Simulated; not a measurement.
## AlAs with yttrium replacing Al, one structure, two calculations

Cell: a supercell of AlAs (zinc blende type, F-43m) built from a COD entry, with the ions relaxed around the defect (PBE).

Space group F-43m (No. 216); a = 16.9824 Å.

| site | Wyckoff | site symmetry | x | y | z |
| --- | --- | --- | --- | --- | --- |
| Y | 4a | -43m | 0.0000 | 0.0000 | 0.0000 |
| Al2 | 48h | ..m | 0.1684 | 0.0001 | 0.1684 |
| Al5 | 16e | .3m | 0.3334 | 0.8334 | 0.1666 |
| Al9 | 16e | .3m | 0.6666 | 0.6666 | 0.3334 |
| Al15 | 24f | 2.mm | 0.5000 | 0.6666 | 0.5000 |
| As28 | 16e | .3m | 0.0915 | 0.9085 | 0.0915 |
| As29 | 24g | 2.mm | 0.2500 | 0.9165 | 0.2500 |
| As33 | 48h | ..m | 0.5833 | 0.7500 | 0.4167 |
| As41 | 16e | .3m | 0.4167 | 0.5833 | 0.4167 |
| As54 | 4c | -43m | 0.7500 | 0.2500 | 0.7500 |

One atom of each set is listed; the run and its k-mesh use a cell of 54 atoms with edges of 12.01, 12.01, 12.01 Å.

First run. The numbers come from a DFT calculation (PBE, plane waves and PAW, scalar-relativistic, 420 eV cutoff, Γ-centred 2×2×2 k-points, Fermi–Dirac smearing 0.01 eV).

| site | V_zz (10²¹ V/m²) | η |
| --- | --- | --- |
| Y | 0.00 | – |
| Al2 | -0.49 | 0.15 |
| As28 | -12.74 | 0.00 |
| As29 | -2.28 | 0.06 |
| As33 | 0.081 | 0.41 |
| As41 | -0.094 | 0.00 |

Second run. The same atoms and settings, except that the functional is r2SCAN and the cutoff is 500 eV.

(1) Given the first result, estimate the second.

## Answers

(1) 

```tsv
site	V_zz	η	change of V_zz
Y	0.00	–	0.00
Al2	-0.49	0.17	0.00
As28	-12.86	0.00	-0.12
As29	-2.41	0.03	-0.13
As33	0.051	0.61	-0.03
As41	-0.12	0.00	-0.02
```

The largest change of V_zz is on As29, from -2.28 to -2.41. In per cent, |V_zz| changes by +1 to +6 on As (all sites that start above 0.5). Other sites with |V_zz| of 0.02 or less aren't listed.

The defect repeats with the cell of 54 atoms, so it feels its images: sites between two images don't show the values beside a lone defect, and zeros or small values of η there can come from the images' arrangement. The relaxation keeps the site symmetry -43m of the start, so the impurity can't leave its site; a start off the site could end lower. Without spin–orbit coupling (the program notes it for Y) the gradients can shift by some per cent, and by up to a factor of two, as the program warns.
For the second run: With these PAW files V_zz is typically within 2 to 3 % of all-electron values, but misses above 10 % occur on Al.

Cost: of two timed runs behind this (inputs of 54 atoms), the shorter needed 71 s of wall time and the longer 78 s, on 4 threads of AMD EPYC 7B13 (Zen 3) or Intel Xeon Platinum 8259CL (Skylake/Cascade Lake). Launch command: `dft run input.yaml --threads 4 --pin off --max-ram 8192MiB --backend cpu --events-out ev --progress --plain --runs-dir out`. The hosts were shared, so the times are rough. The program was a development build.
